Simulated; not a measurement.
## Stability checks on a candidate for BaFeO3

It was relaxed at this level from a cell as deposited in COD.

Level of theory: DFT PBE, scalar-relativistic, plane waves, PAW. Plane waves to 420 eV, a 10×10×10 mesh through Γ for the 5-atom cell and 0.10 eV Gaussian smearing; collinear spin.

Space group Pm-3m (No. 221). a = 3.947 Å, b = 3.947 Å, c = 3.947 Å, α = 90.00°, β = 90.00°, γ = 90.00°
```tsv
atom	site	symmetry	x	y	z
Ba	1a	m-3m	0.0000	0.0000	0.0000
Fe	1b	m-3m	0.5000	0.5000	0.5000
O	3c	4/mm.m	0.5000	0.5000	0.0000
```

Formation energies are uncorrected and refer to the elements' standard structures at the same level (O₂ as a molecule).

Question: These tests were run: energy against the elements; phonons on a 2×2×2 q mesh; elastic tensor. What do they show?

Answer:

```csv
test,result
energy against the elements,−1.91 eV/atom
phonons on a 2×2×2 q mesh,imaginary modes down to 76i cm⁻¹
elastic tensor,least eigenvalue 111 GPa
```

It fails one test: phonons on a 2×2×2 q mesh. So it isn't even a local minimum.

No Hubbard U is applied to the open shell of Fe. The magnetic state reached may not be the lowest. The run for the phonons used a 10×10×10 k mesh and Gaussian smearing of 0.20 eV. The run for the elastic tensor used a 10×10×10 k mesh and Gaussian smearing of 0.20 eV. The cell carries site moments Fe 2.8; O 0.2 (×3) μB.

Wall-clock times, where recorded: PBE single point (5 atoms), 5 s; PBE cell relaxation (2 runs, 5 atoms), 13 to 53 s each; PBE elastic-constant run (5 atoms), 3.3 min; PBE phonon run, 49 min. They ran on one thread of Intel Xeon at 2.7 GHz. Each time covers all that its run computed. The hosts were shared, and the program was a development build.
